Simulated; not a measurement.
# MnAu2: the effect of functional

Crystal: MnAu2.

```
Au Mn
1.0
    -1.68150    1.68150    4.29600
     1.68150   -1.68150    4.29600
     1.68150    1.68150   -4.29600
Au Mn
2 1
Direct
  0.65000 0.65000 0.00000
  0.35000 0.35000 0.00000
  0.00000 0.00000 0.00000
```

Alike in all runs:

* Program: an electronic-structure code
* Task: band structure
* Potentials or basis: all-electron LAPW, scalar-relativistic
* Cutoff: 299 eV (chosen from the basis error)
* Basis error allowed: 0.002 eV/atom
* k mesh: 11 × 11 × 11
* Occupations: fermi-dirac, width 0.05 eV
* Spin: collinear spin, ferromagnetic start
* Starting moments: [0.0, 0.0, 4.0] μB

Problem. One run gave: pressure 7.8 GPa; moment 4.17 μB; largest force 2.06 eV/Å. Which functional did it use?
A. r2SCAN
B. LDA
C. PBEsol

Solution. A.

| functional | pressure (GPa) | moment (μB) | largest force (eV/Å) |
| --- | --- | --- | --- |
| PBEsol | 1.2 | 4.00 | 1.98 |
| LDA | -4.2 | 3.95 | 1.84 |
| r2SCAN | 7.8 | 4.17 | 2.06 |

Caveats: forces of over 1 eV/Å show positions far from the minimum, so gaps and moduli don't describe the material at rest.

Wall-clock times with 3 atoms in the input: PBEsol band structure, 84 s; LDA band structure, 96 s; r2SCAN band structure, 1.9 min. They ran on 4 threads of Arm Neoverse V1. This isn't a like-for-like benchmark. The hosts were shared, and the program was a development build.
